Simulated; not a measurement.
CdTe: energy above lowest point as volume scale varies

Results calculated with an electronic-structure code, not measured. Free energy against uniform scaling of the volume at fixed shape and fractions; periodic cell, basis, potentials, k mesh and filling as listed.

The cell before it is scaled or strained (space group P3_121, No. 152):
```
cell vectors (Å)
   4.6240     0.0000     0.0000
  -2.3120     4.0045     0.0000
   0.0000     0.0000    10.5001
atoms (fractions of the cell vectors)
Cd  0.50612  0.00000  0.33333
Cd  0.00000  0.50612  0.66667
Cd  0.49388  0.49388  0.00000
Te  0.50264  0.00000  0.83333
Te  0.00000  0.50264  0.16667
Te  0.49736  0.49736  0.50000
```

Settings of every row: functional LDA; dispersion none; potentials PAW; wave cutoff 421.78 eV; density cutoff 1687.1 eV; k mesh 6x6x2; k shift 0x0x0; occupations fermi dirac; smearing width 0.05 eV; spin none.

Limits: coarse k mesh, up to 40 meV an atom off; minimum outside the range; no spin-orbit coupling, which can matter with elements this heavy; the cell comes from a prototype or a list of computed structures and needn't be the stable phase.

| row | volume scale | V (Å³/atom) | energy above lowest point (meV/atom) |
| --- | --- | --- | --- |
| 1 | 0.94 | 30.46 | 0 |
| 2 | 0.96 | 31.109 | 9.4 |
| 3 | 0.98 | 31.757 | ? |
| 4 | 1 | 32.405 | 37.4 |
| 5 | 1.02 | 33.053 | 55.3 |
| 6 | 1.04 | 33.701 | 75.4 |
| 7 | 1.06 | 34.349 | 97.4 |

Question: what energy above lowest point should row 3 give?

Worked fit of energy above lowest point. Take u = (V_r/V)^(2/3) − 1 with V_r = 32.729 Å³ an atom, which is twice the finite (Eulerian) strain; such expansions in the strain, on which the Birch-Murnaghan equation of state is built, carry the rest volume and the bulk modulus. The shown rows have u = 0.04906, 0.03442, 0.00665, -0.00655, -0.01932, -0.03169. Least squares give energy above lowest point = 46.06 − 1357.3 × u + 8390 × u² + 2872 × u³ meV/atom; a parabola predicts inner rows, each left out in turn, worse (root mean square 0.057 against 0.013 meV/atom). All shown rows lie on it to the printed digit. The withheld row has u = 0.0203, so the fit gives 46.06 − 1357.3 × (0.0203) + 8390 × (0.0203)² + 2872 × (0.0203)³ = 22.0 meV/atom.

The calculation gave 22 meV/atom. The fit meets it to the printed digit.

Timing: 7 timed runs behind this (inputs of 6 atoms) took 9.9 to 13 s of wall time each (median 12 s), on one thread of Arm Neoverse V1. The hosts were shared with other jobs. The program was a development build.
